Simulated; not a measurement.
# Li: relaxation of cell and atoms with PBE+D3(BJ)

Crystal: Li.

```xyz
1
Lattice="-1.7547 1.7547 1.7547 1.7547 -1.7547 1.7547 1.7547 1.7547 -1.7547" Properties=species:S:1:pos:R:3 pbc="T T T"
Li    0.0000    0.0000    0.0000
```

```
Program             : unnamed code
Task                : relaxation of cell and atoms
Functional          : PBE
Dispersion          : D3(BJ)
Potentials or basis : built-in PAW
Cutoff              : 420 eV (not typed: the program's choice for these potentials)
k mesh              : 11 × 11 × 11
Occupations         : fermi-dirac, width 0.05 eV
Spin                : no spin polarisation
```

The relaxed volume is 18.36 Å³/atom. The relaxed cell is a = 2.879 Å, b = 2.879 Å, c = 2.879 Å, α = 109.47°, β = 109.47°, γ = 109.47°, the space group after relaxing (to 0.05 Å) is Im-3m (No. 229) and the energy gained by relaxing is 22.8 meV/atom. The ionic steps are 5. The pressure after relaxing is 0.0 GPa and the band gap on the k mesh is none (metal or under the smearing width).

Step by step:
```csv
step,energy change (eV),largest force (eV/Å),volume (Å³)
1,0.0000,0.0000,21.61
2,-0.0146,0.0000,20.19
3,-0.0224,0.0000,17.92
4,-0.0228,0.0000,18.36
5,-0.0228,0.0000,18.36
```

Final structure:
```
Li
1.0
    -1.66193    1.66193    1.66193
     1.66193   -1.66193    1.66193
     1.66193    1.66193   -1.66193
Li
1
Direct
  0.00000 0.00000 0.00000
```

Levels at points of the mesh, in eV from the Fermi level:
| k point | band 1 | band 2 | band 3 | band 4 | band 5 | band 6 |
| --- | --- | --- | --- | --- | --- | --- |
| (0.00, 0.00, 0.00) | -46.36 | -3.71 | 15.66 | 15.66 | 15.66 | 20.63 |

Run time: 1.4 s on 2 threads of Intel(R) Xeon(R) Processor @ 2.70GHz, on a shared host, peak memory 0.3 GiB.

The cell as given is a measured one (21.61 Å³/atom); PBE+D3(BJ) puts the equilibrium volume -15.0 % from it, thermal expansion not counted.

Caveat: the volume moved by over 15 %; the plane-wave basis is chosen anew once the cell has moved, so the energies of steps on either side of that aren't comparable; the volume moved by -15 % from the deposited cell, more than functionals usually miss; pairwise dispersion overbinds metals, which lowers pressure and volume.
